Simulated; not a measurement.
# TiSe2 (P-3m1): notebook

One crystal, TiSe2, is run at these levels: PBEsol+D3(BJ); tasks: single point, equation of state.

The COD entry that gives the cell may itself be a prediction, so a difference from it is no test against experiment.

Everything below comes from runs of the program. Logs are shortened: lines on timing, memory, paths and dates and some standing lists are left out, and cuts for length are marked.

## (1) The crystal as given

It takes space group P-3m1 (No. 164, trigonal). The conventional cell has a = 3.536 Å, b = 3.536 Å, c = 6.004 Å, α = 90.00°, β = 90.00°, γ = 120.00°. Se (site symmetry 3m) has 3 Ti at 2.55 Å as nearest neighbours. Ti (site symmetry -3m) has 6 Se at 2.55 Å as nearest neighbours.

## (2) Single point, PBEsol+D3(BJ), 20.37 Å³/atom (volume scaled by 0.94)

input.yaml reads:

```yaml
crystal:
  lattice:
    - [3.4638164804, 0.0, 0.0]
    - [-1.7319082402, 2.9997530661, 0.0]
    - [0.0, 0.0, 5.8814349967]
  atoms:
    - { symbol: Se, position: [0.6666666667, 0.3333333333, 0.7448] }
    - { symbol: Se, position: [0.3333333333, 0.6666666667, 0.2552] }
    - { symbol: Ti, position: [0.0, 0.0, 0.0] }
hamiltonian:
  xc: pbesol
  pseudopotentials: { kind: paw }
  dispersion: d3bj
kpoints:
  mp_grid: { grid: [9, 9, 5] }
scf:
  occupations: { method: fermi_dirac, width: 0.05 }
output:
  forces: true
  stress: true
  eigenvalues: true
  write_density: true
  write_potential: true
  elf: true
  volumetric_format: npy
```

Potentials or basis: built-in PAW.

Run with:

```
$ dft run input.yaml --threads 2 --pin off --max-ram 5120MiB --backend cpu --events-out ev --progress --plain --runs-dir out
```

Output:

```text
Warning: RAYON_NUM_THREADS=2 ignored (pool sized by the plan → 2); use --threads N
Engine: dft, x86_64-unknown-linux-gnu
Pseudopotentials: kind: paw
Pseudopotential: Se, paw, valence charge 16, recommended cutoff 420 eV (normal), Se.paw
Pseudopotential: Ti, paw, valence charge 12, recommended cutoff 420 eV (normal), Ti.paw
Functional definition: PBEsol
  exchange = pbesol_x
  correlation = pbesol_c
Crystal: 3 atoms, lattice volume = 61.112 Å³
Basis set: ecut = 420 eV, 1165 PW (Γ), exchange–correlation on 48×48×80 points (8 copies of the dense FFT grid, shifted against one another)
Bands: 27, of which v1, the nominal top of the filled ones, is band 22 counted from 1 (21 counted from 0)
Symmetry: 12 space group operations
Space group: P-3m1 (ITA 164), of the structure as read, at distance tolerance 3.9e-5 Å
k-points: 50 of 405
Non-local potential: Se, projectors of the file, l = 0: 2, l = 1: 2, l = 2: 3, l = 3: 1
Non-local potential: Ti, projectors of the file, l = 0: 3, l = 1: 2, l = 2: 3, l = 3: 1
PAW form: soft (Blöchl's): semilocal exchange-correlation on the pseudo side does not see the compensation charge
PAW frozen core: Se, regenerated for the run's functional, and the local potential with it (the file was generated under x = pbe(κ = 0.804, μ = 0.2195149727645171), c = pbe(β = 0.06672455060314922))
PAW frozen core: Ti, regenerated for the run's functional, and the local potential with it (the file was generated under x = pbe(κ = 0.804, μ = 0.2195149727645171), c = pbe(β = 0.06672455060314922))
PAW one-centre angular grid: Se, 590 points (default); XC on 64 Gauss nodes
PAW one-centre angular grid: Ti, 590 points (default); XC on 64 Gauss nodes
Initial density: superposition of atomic densities (neutral atoms: chi_scale 0, normalization atom), corrected by the library's trained network
Initial wavefunctions: pseudopotential atomic-orbital guess
Functional: x = pbesol(κ = 0.804, μ = 0.12345679012345678), c = pbesol(β = 0.046)
SCF iter   1: F=—  HF=-13326.956215 eV  |F-HF|=—  |Δ(HF+E_count)|=         —  Δρ=4.80e-3  dr2=1.77e-2  ethr=1.77e-3  ⟨swp⟩=5.6  Hψ=4993  notcnv=0
preconditioner: auto → LDOS  [metal: Δε(μ)=0.069 eV  Ē_g=7.553 eV  σ=0.050 eV  W_gap=0.33  n_scr=22 (ndim 8)  ℏωp=19.0 eV  f_vac=0.025  D(μ)=0.70/eV (n_scr^D=2)  β→1.0]
SCF iter   2: F=—  HF=-13326.959741 eV  |F-HF|=—  |Δ(HF+E_count)|=   3.53e-3  Δρ=6.72e-3  dr2=4.89e-2  ethr=4.02e-5  ⟨swp⟩=2.0  Hψ=3102  notcnv=0
SCF iter   3: F=—  HF=-13326.953874 eV  |F-HF|=—  |Δ(HF+E_count)|=   5.87e-3  Δρ=1.42e-3  dr2=2.67e-3  ethr=4.02e-5  ⟨swp⟩=2.0  Hψ=2123  notcnv=0
SCF iter   4: F=—  HF=-13326.953500 eV  |F-HF|=—  |Δ(HF+E_count)|=   3.74e-4  Δρ=1.14e-4  dr2=7.84e-6  ethr=6.07e-6  ⟨swp⟩=2.3  Hψ=2061  notcnv=0
SCF iter   5: F=—  HF=-13326.953491 eV  |F-HF|=—  |Δ(HF+E_count)|=   8.73e-6  Δρ=2.83e-5  dr2=4.93e-7  ethr=1.78e-8  ⟨swp⟩=2.0  Hψ=2398  notcnv=0
SCF iter   6: F=-13326.953491 eV  HF=-13326.953492 eV  |F-HF|=7.40e-8  |Δ(HF+E_count)|=   1.23e-7  Δρ=1.07e-5  dr2=9.66e-8  ethr=2.27e-10  ⟨swp⟩=9.1  Hψ=9684  notcnv=0
SCF 1 converged in 6 iterations: F = -13326.953491 eV  dr2 = 9.66e-8
  Residual-converged pass: ⟨swp⟩=1.0  Hψ=1550  notcnv=0  max |occ|·‖R‖ = 6.9e-9 eV (tolerance 1.0e-8 eV)  dr2=9.66e-8  dr2_onsite=9.89e-9  max |Δocc| = 1.4e-11
SCF converged after 6 iterations
Free energy (F): -13326.953491 eV
Harris-Foulkes:  -13326.953492 eV  (|F-HF|=7.40e-8)
Internal energy: -13326.947460 eV  (E = F + TS)
E sigma→0 (E₀):  -13326.950476 eV
Entropy (-TS):   -0.006032 eV (-2.011 meV/atom)
Fermi energy:    10.448636 eV
--- Per-component energies (eV) ---
  E_band       = -888.865108
  E_kinetic    = 512.612290
  E_local      = -5632.917962  (includes V_loc(G=0)·N_el)
  E_nonlocal   = -1177.639952
  E_hartree    = 2731.356842
  E_xc         = -305.665434
  E_vxc        = -320.722219  (∫ρ·V_xc dr)
  E_paw        = -4757.055618  (= ΣΔE_a)
  E_vpaw       = 267.094093  (= ΣTr[D̂ρ^β])
  E_aug_tail   = -0.001069  (compensation charges beyond the density's cutoff)
  E_ewald      = -4698.562766
  E_disp       = -1.230076  (pairwise vdW)
  E_core_change = 2.156285  (= ΣΔE_core)
  E_smearing   = -0.006032  (= −TS)
  E_closure    = 0.000000  (closes the sum)
  Σ components = -13326.953491   (vs F -13326.953491, Δ=0.00e0)
--- Forces (eV/Å), atoms counted from 1 ---
  atom   1  Se     0.00000000    -0.00000000    -0.57777616
  atom   2  Se    -0.00000000     0.00000000     0.57777616
  atom   3  Ti    -0.00000000     0.00000000     0.00000000
  max |Σ_I F_I| component: 4.63e-18 eV/Å
--- Stress (GPa, compression-positive) ---
       -0.640323      -0.000000      -0.000000
        0.000000      -0.640323      -0.000000
       -0.000000      -0.000000       0.896918
  P = ⅓ Tr σ = -0.1279 GPa (-1.279 kbar)
--- Band table (eV; the first three rows and the last of 50) ---
  k-point 0: bands = ["-46.6965", "-36.9354", "-36.9354", "-36.9353", "-36.9353", "-36.9264", "-36.9264", "-36.9257", "-36.9257", "-36.9221", "-36.9215", "-23.0659", "-23.0325", "-23.0325", "-3.8453", "-2.2077", "4.7437", "8.0386", "8.0386", "10.7602", "10.9580", "10.9580", "11.0843", "11.0843", "11.1277", "14.1034", "14.1034"]
  k-point 1: bands = ["-46.6965", "-36.9357", "-36.9357", "-36.9350", "-36.9350", "-36.9264", "-36.9264", "-36.9257", "-36.9257", "-36.9220", "-36.9215", "-23.0659", "-23.0325", "-23.0325", "-3.7392", "-2.3960", "5.1584", "8.0586", "8.0586", "9.6177", "10.9454", "10.9454", "11.0018", "11.0018", "11.6339", "14.2375", "14.2375"]
  k-point 2: bands = ["-46.6965", "-36.9359", "-36.9359", "-36.9348", "-36.9348", "-36.9264", "-36.9264", "-36.9258", "-36.9258", "-36.9219", "-36.9217", "-23.0660", "-23.0325", "-23.0325", "-3.4754", "-2.7838", "6.1759", "8.0922", "8.0922", "8.1027", "10.8582", "10.8582", "10.9433", "10.9433", "11.8375", "14.4528", "14.4528"]
  k-point 49: bands = ["-46.6852", "-36.9352", "-36.9345", "-36.9345", "-36.9329", "-36.9262", "-36.9262", "-36.9260", "-36.9257", "-36.9204", "-36.9204", "-23.1157", "-23.1157", "-23.0337", "-1.8486", "-1.8486", "5.9054", "5.9054", "6.3714", "7.2546", "8.2753", "8.2753", "11.6710", "11.8620", "11.8620", "14.1034", "14.1034"]
```

Wall time 5.7 s (2 threads of Intel Xeon at 2.50GHz (Skylake/Cascade Lake), shared host); peak memory 0.42 GiB.

Results:

```yaml
Free_energy: -13326.9535 eV
Pressure: -0.1 GPa
Largest_force: 0.578 eV/Å
Band_gap_on_the_k_mesh: none (metal or under the smearing width)
```

Caveat: the PAW data sets come from PBE, with cores solved anew for the run's functional, which leaves a small shift of forces and pressure.

## (3) Single point, PBEsol+D3(BJ), 20.80 Å³/atom (volume scaled by 0.96)

input.yaml: that of step 2 with these lines changed.

```diff
@@ -2,5 +2,5 @@
   lattice:
-    - [3.4638164804, 0.0, 0.0]
-    - [-1.7319082402, 2.9997530661, 0.0]
-    - [0.0, 0.0, 5.8814349967]
+    - [3.4882103579, 0.0, 0.0]
+    - [-1.744105179, 3.0208787837, 0.0]
+    - [0.0, 0.0, 5.9228549177]
   atoms:
@@ -21,5 +21 @@
   eigenvalues: true
-  write_density: true
-  write_potential: true
-  elf: true
-  volumetric_format: npy
```

Potentials or basis: built-in PAW.

Run with:

```
$ dft run input.yaml --threads 2 --pin off --max-ram 5120MiB --backend cpu --events-out ev --progress --plain --runs-dir out
```

Wall time 4.6 s (2 threads of Intel Xeon at 2.50GHz (Skylake/Cascade Lake), shared host); peak memory 0.41 GiB.

Results (log left out):

```yaml
Free_energy: -13326.9446 eV
Pressure: -2.0 GPa
Largest_force: 0.342 eV/Å
Band_gap_on_the_k_mesh: none (metal or under the smearing width)
```

Caveat: the PAW data sets come from PBE, with cores solved anew for the run's functional, which leaves a small shift of forces and pressure.

## (4) Single point, PBEsol+D3(BJ), 21.24 Å³/atom (volume scaled by 0.98)

input.yaml: that of step 3 with these lines changed.

```diff
@@ -2,5 +2,5 @@
   lattice:
-    - [3.4882103579, 0.0, 0.0]
-    - [-1.744105179, 3.0208787837, 0.0]
-    - [0.0, 0.0, 5.9228549177]
+    - [3.5122677413, 0.0, 0.0]
+    - [-1.7561338707, 3.0417130889, 0.0]
+    - [0.0, 0.0, 5.9637034838]
   atoms:
```

Run with:

```
$ dft run input.yaml --threads 2 --pin off --max-ram 5120MiB --backend cpu --events-out ev --progress --plain --runs-dir out
```

It took 4.6 s on 2 threads of Intel Xeon at 2.50GHz (Skylake/Cascade Lake), shared host; peak memory 0.41 GiB.

It converged, with:

- Free energy: -13326.9211 eV
- Pressure: -3.7 GPa
- Largest force: 0.123 eV/Å
- Band gap on the k mesh: none (metal or under the smearing width)

Caveat: the PAW data sets come from PBE, with cores solved anew for the run's functional, which leaves a small shift of forces and pressure.

## (5) Single point, PBEsol+D3(BJ), 21.67 Å³/atom

input.yaml: that of step 4 with these lines changed.

```diff
@@ -2,5 +2,5 @@
   lattice:
-    - [3.5122677413, 0.0, 0.0]
-    - [-1.7561338707, 3.0417130889, 0.0]
-    - [0.0, 0.0, 5.9637034838]
+    - [3.536, 0.0, 0.0]
+    - [-1.768, 3.0622658278, 0.0]
+    - [0.0, 0.0, 6.004]
   atoms:
```

Run with:

```
$ dft run input.yaml --threads 2 --pin off --max-ram 5120MiB --backend cpu --events-out ev --progress --plain --runs-dir out
```

Run time: 4.7 s. Hardware: 2 threads of Intel Xeon at 2.50GHz (Skylake/Cascade Lake), shared host; peak memory 0.41 GiB.

It converged, with:

* Free energy: -13326.8845 eV
* Pressure: -5.3 GPa
* Largest force: 0.081 eV/Å
* Band gap on the k mesh: none (metal or under the smearing width)

Caveat: the PAW data sets come from PBE, with cores solved anew for the run's functional, which leaves a small shift of forces and pressure.

## (6) Single point, PBEsol+D3(BJ), 22.10 Å³/atom (volume scaled by 1.02)

input.yaml: that of step 5 with these lines changed.

```diff
@@ -2,5 +2,5 @@
   lattice:
-    - [3.536, 0.0, 0.0]
-    - [-1.768, 3.0622658278, 0.0]
-    - [0.0, 0.0, 6.004]
+    - [3.559417901, 0.0, 0.0]
+    - [-1.7797089505, 3.082546325, 0.0]
+    - [0.0, 0.0, 6.0437627482]
   atoms:
```

Potentials or basis: built-in PAW.

Run with:

```
$ dft run input.yaml --threads 2 --pin off --max-ram 5120MiB --backend cpu --events-out ev --progress --plain --runs-dir out
```

Run time: 4.8 s. Hardware: 2 threads of Intel Xeon at 2.50GHz (Skylake/Cascade Lake), shared host; peak memory 0.41 GiB.

The run converged. Its results:

- Free energy: -13326.8362 eV
- Pressure: -6.6 GPa
- Largest force: 0.271 eV/Å
- Band gap on the k mesh: none (metal or under the smearing width)

Caveat: the PAW data sets come from PBE, with cores solved anew for the run's functional, which leaves a small shift of forces and pressure.

## (7) Single point, PBEsol+D3(BJ), 22.54 Å³/atom (volume scaled by 1.04)

input.yaml: that of step 6 with these lines changed.

```diff
@@ -2,5 +2,5 @@
   lattice:
-    - [3.559417901, 0.0, 0.0]
-    - [-1.7797089505, 3.082546325, 0.0]
-    - [0.0, 0.0, 6.0437627482]
+    - [3.5825316519, 0.0, 0.0]
+    - [-1.791265826, 3.1025634204, 0.0]
+    - [0.0, 0.0, 6.0830090605]
   atoms:
```

Run with:

```
$ dft run input.yaml --threads 2 --pin off --max-ram 5120MiB --backend cpu --events-out ev --progress --plain --runs-dir out
```

Wall time 4.8 s (2 threads of Intel Xeon at 2.50GHz (Skylake/Cascade Lake), shared host); peak memory 0.42 GiB.

It converged, with:

```
Free energy            : -13326.7773 eV
Pressure               : -7.9 GPa
Largest force          : 0.448 eV/Å
Band gap on the k mesh : none (metal or under the smearing width)
```

Caveat: the PAW data sets come from PBE, with cores solved anew for the run's functional, which leaves a small shift of forces and pressure.

## (8) Single point, PBEsol+D3(BJ), 22.97 Å³/atom (volume scaled by 1.06)

input.yaml: that of step 7 with these lines changed.

```diff
@@ -2,5 +2,5 @@
   lattice:
-    - [3.5825316519, 0.0, 0.0]
-    - [-1.791265826, 3.1025634204, 0.0]
-    - [0.0, 0.0, 6.0830090605]
+    - [3.6053509401, 0.0, 0.0]
+    - [-1.80267547, 3.1223255037, 0.0]
+    - [0.0, 0.0, 6.1217553858]
   atoms:
@@ -21 +21,5 @@
   eigenvalues: true
+  write_density: true
+  write_potential: true
+  elf: true
+  volumetric_format: npy
```

Run with:

```
$ dft run input.yaml --threads 2 --pin off --max-ram 5120MiB --backend cpu --events-out ev --progress --plain --runs-dir out
```

It took 6.9 s on 2 threads of Intel Xeon at 2.50GHz (Skylake/Cascade Lake), shared host; peak memory 0.43 GiB.

The run converged. Its results:

| Item | Value |
| --- | --- |
| Free energy | -13326.7090 eV |
| Pressure | -9.0 GPa |
| Largest force | 0.613 eV/Å |
| Band gap on the k mesh | none (metal or under the smearing width) |

Caveat: the PAW data sets come from PBE, with cores solved anew for the run's functional, which leaves a small shift of forces and pressure.

## (9) Equation of state, PBEsol+D3(BJ)

Potentials or basis: built-in PAW.

This step only gathers the single runs of the series.

What came out:

```yaml
Equilibrium_volume: "20.34 Å³/atom (rough: see the caveat)"
Bulk_modulus_at_fixed_shape_and_positions: 95 GPa (rough)
```

Energy against volume, from the lowest point:
```csv
volume (Å³/atom),energy (meV/atom)
20.371,0.00
20.804,2.96
21.237,10.79
21.671,22.99
22.104,39.11
22.538,58.74
22.971,81.50
```

Caveat: the minimum lies near or beyond the end of the volumes run; the cell was scaled at fixed shape and fractional positions, which overstates the stiffness of a crystal with free parameters, most of all of layers and chains.
